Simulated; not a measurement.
# HgS: other elements on the same sites

Program: an electronic-structure code. Level of theory: DFT PBE, scalar-relativistic, plane waves, PAW. These are calculated values, not measurements.

**1. The system as given**

Symmetry: P3_221, No. 154, trigonal system. Conventional cell: a = 4.466 Å, b = 4.466 Å, c = 9.760 Å, α = 90.00°, β = 90.00°, γ = 120.00°. Around Hg (site symmetry 2) lie 2 S at 2.37 Å. S (site symmetry 2) has 2 Hg at 2.37 Å as nearest neighbours.

Structure file:

```cif
data_structure
_symmetry_space_group_name_H-M 'P3_221'
_symmetry_Int_Tables_number 154
_cell_length_a 4.4661
_cell_length_b 4.4661
_cell_length_c 9.7605
_cell_angle_alpha 90.000
_cell_angle_beta 90.000
_cell_angle_gamma 120.000
_cell_volume 168.60
loop_
_atom_site_label
_atom_site_type_symbol
_atom_site_symmetry_multiplicity
_atom_site_Wyckoff_symbol
_atom_site_fract_x
_atom_site_fract_y
_atom_site_fract_z
_atom_site_occupancy
Hg1 Hg 3 a 0.23052 0.00000 0.66667 1
S1 S 3 b 0.55337 0.00000 0.16667 1
```

It goes back to a database entry, which need not be the stable form.

This cell was relaxed beforehand with the same method: volume 28.10 Å³/atom, gap on the mesh 1.83 eV.

**2. S → O: the starting cell**

The start of HgO: fractional positions of relaxed HgS, cell scaled by 0.890 to suit the new radii.

**3. A first look on a coarse mesh (HgO)**

The input, input.yaml:

```yaml
crystal:
  lattice:
    - [3.973625247, 0.0, 0.0]
    - [-1.9868126235, 3.441260409, 0.0]
    - [0.0, 0.0, 8.6841526733]
  atoms:
    - { symbol: Hg, position: [0.2305166801, 0.0, 0.6666666667] }
    - { symbol: Hg, position: [0.7694833199, 0.7694833199, 0.0] }
    - { symbol: Hg, position: [0.0, 0.2305166801, 0.3333333333] }
    - { symbol: O, position: [0.5533652496, 0.0, 0.1666666667] }
    - { symbol: O, position: [0.4466347504, 0.4466347504, 0.5] }
    - { symbol: O, position: [0.0, 0.5533652496, 0.8333333333] }
basis:
  ecutwfc: 420
kpoints:
  mp_grid: { grid: [6, 6, 2] }
hamiltonian:
  xc: pbe
scf:
  occupations: { method: gaussian, width: 0.1 }
output:
  forces: true
  stress: true
  eigenvalues: true
```

Command:

```
$ dft run input.yaml --threads 1 --pin off --max-ram 2560MiB --backend cpu --events-out ev --progress --plain --runs-dir out
```

Q: Estimate wall time and peak memory on 1 thread of Intel Xeon Platinum 8259CL at 2.50GHz (Skylake/Cascade Lake), shared host.

About 4.6 s, with a peak of 0.4 GiB.
